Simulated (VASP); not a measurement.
Crystal: KCaF3.

```
Ca K F
1.0
     4.48173    0.00000    0.00000
     0.00000    4.48173    0.00000
     0.00000    0.00000    4.48173
Ca K F
1 1 3
Cartesian
  0.0000 0.0000 0.0000
  2.2409 2.2409 2.2409
  2.2409 0.0000 0.0000
  0.0000 0.0000 2.2409
  0.0000 2.2409 0.0000
```

The cell comes from a database or a generator and needn't be the stable form of this composition.

```yaml
Program: VASP 6.6.1
Task: relaxation of cell and atoms
Functional: r2SCAN
Potentials_or_basis: VASP PAW PBE potentials, release 64 (Ca_sv, K_sv, F)
Cutoff: 600 eV
k_mesh: 6 × 6 × 6
Occupations: gaussian, width 0.05 eV
Spin: no spin polarisation
```

At the start: pressure -2.0 GPa; volume 18.00 Å³/atom.

Task: Where does the relaxation end?

Result: Over 3 steps the energy falls by 4.4 meV/atom and the volume is 17.32 Å³/atom (-3.8 %); space group Pm-3m (No. 221, to 0.05 Å).

Step by step:
```
step  energy change (eV)  largest force (eV/Å)  pressure (GPa)  volume (Å³)
   1              0.0000                0.0000           -1.95        90.02
   2             -0.0212                0.0000           -0.39        87.19
   3             -0.0219                0.0000           -0.01        86.58
```

Final structure:
```
Ca K F
1.0
     4.42395    0.00000    0.00000
     0.00000    4.42395    0.00000
     0.00000    0.00000    4.42395
Ca K F
1 1 3
Direct
  0.00000 0.00000 0.00000
  0.50000 0.50000 0.50000
  0.50000 0.00000 0.00000
  0.00000 0.00000 0.50000
  0.00000 0.50000 0.00000
```

Caveat: the PAW data sets were made with another functional, which shifts forces and pressure a little.

Run time: the r2SCAN cell relaxation behind this (5 atoms in its input) took 3.5 min of wall time on one MPI rank of Intel Xeon 6975P-C (Granite Rapids). Command: `mpirun -np 1 vasp_std > vasp.out`. The host was shared with other jobs.
